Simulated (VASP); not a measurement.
Crystal: SrHg.

```
CELL_PARAMETERS angstrom
3.95500 0.00000 0.00000
0.00000 3.95500 0.00000
0.00000 0.00000 3.95500
ATOMIC_POSITIONS crystal
Sr 0.50000 0.50000 0.50000
Hg 0.00000 0.00000 0.00000
```

The cell isn't the ideal one: cell and atoms relaxed, PAW files.

```yaml
Program: VASP 6.6.1
Task: relaxation of cell and atoms
Functional: PBE
Potentials_or_basis: VASP PAW PBE potentials, release 64 (Sr_sv, Hg)
Cutoff: 600 eV
k_mesh: 11 × 11 × 11
Occupations: fermi-dirac, width 0.05 eV
Spin: no spin polarisation
```

At the start: pressure 1.5 GPa; volume 30.93 Å³/atom.

Q: Where does the relaxation end?

A: Over 3 steps the energy falls by 6.9 meV/atom and the volume is 32.48 Å³/atom (+5.0 %); space group Pm-3m (No. 221, to 0.05 Å).

Step by step:
| step | energy change (eV) | largest force (eV/Å) | pressure (GPa) | volume (Å³) |
| --- | --- | --- | --- | --- |
| 1 | 0.0000 | 0.0000 | 1.52 | 61.86 |
| 2 | -0.0136 | 0.0000 | 0.18 | 64.52 |
| 3 | -0.0138 | 0.0000 | 0.00 | 64.96 |

Final structure:
```xyz
2
Lattice="4.0199 0.0000 0.0000 0.0000 4.0199 0.0000 0.0000 0.0000 4.0199" Properties=species:S:1:pos:R:3 pbc="T T T"
Sr    2.0100    2.0100    2.0100
Hg    0.0000    0.0000    0.0000
```

The PBE cell relaxation behind this (2 atoms in its input) needed 36 s (wall time) on one MPI rank of Intel Xeon 6975P-C (Granite Rapids). Command: `mpirun -np 1 vasp_std > vasp.out`. The host was shared with other jobs.
